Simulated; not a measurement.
## BaTe: stiffness from a series of strains

```xyz
2
Lattice="0.0000 3.4100 3.4100 3.4100 0.0000 3.4100 3.4100 3.4100 0.0000" Properties=species:S:1:pos:R:3 pbc="T T T"
Ba    0.0000    0.0000    0.0000
Te    3.4100    3.4100    3.4100
```

Atom numbers follow the list: Ba1, Te2.

The cell is COD entry 1010423, as deposited and not checked against the literature; nothing was relaxed. It is an old determination, and later ones may differ.

No spin–orbit coupling, which matters for the heavy atoms here.

Theory: DFT, PBEsol, all-electron LAPW, scalar-relativistic.

Numerical set-up: a Γ-centred 10×10×10 k mesh, Fermi–Dirac smearing of 0.05 eV, basis error target 0.25 meV/atom, no spin polarisation.

The strain is applied along the Cartesian axes of the cell as listed (the other components stay zero). Fractional coordinates are held (clamped ions).

σ is the change of stress from the unstrained cell, whose pressure is 1.91 GPa (positive in compression); in σ tension is positive, so slopes are stress–strain coefficients at that pressure.

Only quantities that a quadratic follows smoothly over the whole series are listed; rougher ones are left out.

```tsv
εzz	σzz (GPa)	σxx (GPa)
-0.0200	-2.27	-0.21
0.0000	0.00	0.00
0.0100	0.94	0.10
0.0200	1.76	0.21
```

Question: Fit the series and read off the stiffness at zero strain.

Answer: Least-squares fits y = p0 + p1 x + p2 x² to the rows give σzz (GPa): p1 = 101, p2 = -630; σxx (GPa): p1 = 10.5, p2 = 4.5. So C11 = 101 GPa and C12 = 10 GPa, which gives B = (C11 + 2 C12)/3 = 40 GPa.

Question: One run, at εzz = -0.0100, is withheld. Predict its row.

Answer: The fits give -1.07, -0.11; the run gave -1.06, -0.10.

Timing: 5 timed runs behind this (inputs of 2 atoms) needed 18 to 24 s of wall time each (median 22 s), on one thread of Intel Xeon Platinum 8488C (Sapphire Rapids). Launch command: `dft run input.yaml --threads 1 --pin off --max-ram 3072MiB --backend cpu --events-out ev --progress --plain --runs-dir out`. The hosts were shared, and the program was a development build.
